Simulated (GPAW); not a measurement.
The system is GaN.

```
Ga N
1.0
     3.18000    0.00000    0.00000
    -1.59000    2.75396    0.00000
     0.00000    0.00000    5.16600
Ga N
2 2
Direct
  0.66667 0.33333 0.50000
  0.33333 0.66667 0.00000
  0.66667 0.33333 0.87500
  0.33333 0.66667 0.37500
```

| Property | Result |
| --- | --- |
| Program | GPAW 26.7.0 |
| Task | relaxation of cell and atoms |
| Functional | MS2 |
| Potentials or basis | GPAW PAW data sets (gpaw-data 1.2.1) |
| Cutoff | 800 eV |
| Basis | pw |
| k mesh | 7 × 7 × 4 |
| Occupations | fermi-dirac, width 0.05 eV |
| Spin | no spin polarisation |

At the start: pressure 9.9 GPa; volume 11.31 Å³/atom.

Task: How do energy, volume and symmetry change on relaxing?

Result: Over 6 steps the energy falls by 17.3 meV/atom and the volume is 11.82 Å³/atom (+4.5 %); space group P6_3mc (No. 186, to 0.05 Å).

Step by step:
```
step  energy change (eV)  largest force (eV/Å)  pressure (GPa)  volume (Å³)
   1              0.0000                0.2051            9.87        45.24
   2             -0.0222                0.0982            8.03        45.58
   3             -0.0669                0.1237            1.21        46.98
   4             -0.0684                0.0864            0.29        47.19
   5             -0.0692                0.0280           -0.08        47.27
   6             -0.0693                0.0032           -0.04        47.26
```

Final structure:
```xyz
4
Lattice="3.2258 0.0000 0.0000 -1.6129 2.7937 0.0000 0.0000 0.0000 5.2444" Properties=species:S:1:pos:R:3 pbc="T T T"
Ga    1.6129    0.9312    2.6168
Ga    0.0000    1.8624   -0.0059
N     1.6129    0.9312    4.5954
N     0.0000    1.8624    1.9712
```

Caveat: the data sets keep Ga 3d, Li 1s and Be 1s frozen, and some such compounds lay over 1.5 % in volume off other programs; the real-space grid changes only in steps as the cell moves; the PAW data sets were made with another functional, which shifts forces and pressure a little.

The MS2 cell relaxation behind this (4 atoms in its input) needed 13 min of wall time on one thread of Arm Neoverse V1. The host was shared with other jobs, which can slow a run.
